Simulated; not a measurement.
Wanted: the native input for a run.

| Property | Result |
| --- | --- |
| Task | band structure |
| Functional | LDA |
| Potentials or basis | all-electron LAPW, scalar-relativistic |
| Cutoff | 291 eV (chosen from the basis error) |
| Basis error allowed | 0.001 eV/atom |
| k mesh | 10 × 10 × 8 |
| Occupations | fermi-dirac, width 0.05 eV |
| Spin | collinear spin, ferromagnetic start |
| Starting moments | [0.0, 1.0] μB |

NiPt:

```xyz
2
Lattice="2.7099 0.0000 0.0000 0.0000 2.7099 0.0000 0.0000 0.0000 3.5783" Properties=species:S:1:pos:R:3 pbc="T T T"
Pt    0.0000    0.0000    0.0000
Ni    1.3550    1.3550    1.7892
```

The cell comes from a database or a generator and needn't be the stable form of this composition.

One way to write it, as run:

input.yaml

```yaml
crystal:
  lattice:
    - [2.7099397941, 0.0, 0.0]
    - [0.0, 2.7099397941, 0.0]
    - [0.0, 0.0, 3.57832]
  atoms:
    - { symbol: Pt, position: [0.0, 0.0, 0.0] }
    - { symbol: Ni, position: [0.5, 0.5, 0.5], spin: 1.0 }
kpoints:
  mp_grid: { grid: [10, 10, 8] }
  band_path:
    path:
      - [0.0, 0.0, 0.0]
      - [0.0, 0.5, 0.0]
      - [0.5, 0.5, 0.0]
      - [0.0, 0.0, 0.0]
      - [0.0, 0.0, 0.5]
      - [0.0, 0.5, 0.5]
      - [0.5, 0.5, 0.5]
      - [0.0, 0.0, 0.5]
    npoints: 6
scf:
  occupations: { method: fermi_dirac, width: 0.05 }
hamiltonian:
  xc: lda
  pseudopotentials: { kind: all_electron, lapw: { basis_error: 0.001 } }
magnetization:
  spin_polarized: true
output:
  forces: true
  stress: true
  eigenvalues: true
```

Potentials or basis: all-electron LAPW, scalar-relativistic.

Launch:

```bash
$ dft run input.yaml --threads 2 --pin off --max-ram 6144MiB --backend cpu --events-out ev --progress --plain --runs-dir out
```

It gave:

The pressure is -11.9 GPa. The band gap along the path is none (metal or under the smearing width). The net moment is 1.00 μB per cell. The absolute moment is 1.06 μB per cell and the site moments are Pt +0.33; Ni +0.69 μB.

Caveat: spin-orbit coupling is left out, which moves the levels of the heavy elements.

Wall time 69 s on 2 threads of Intel(R) Xeon(R) Platinum 8259CL CPU @ 2.50GHz (Skylake/Cascade Lake), with other jobs on the host, peak memory 0.83 GiB.
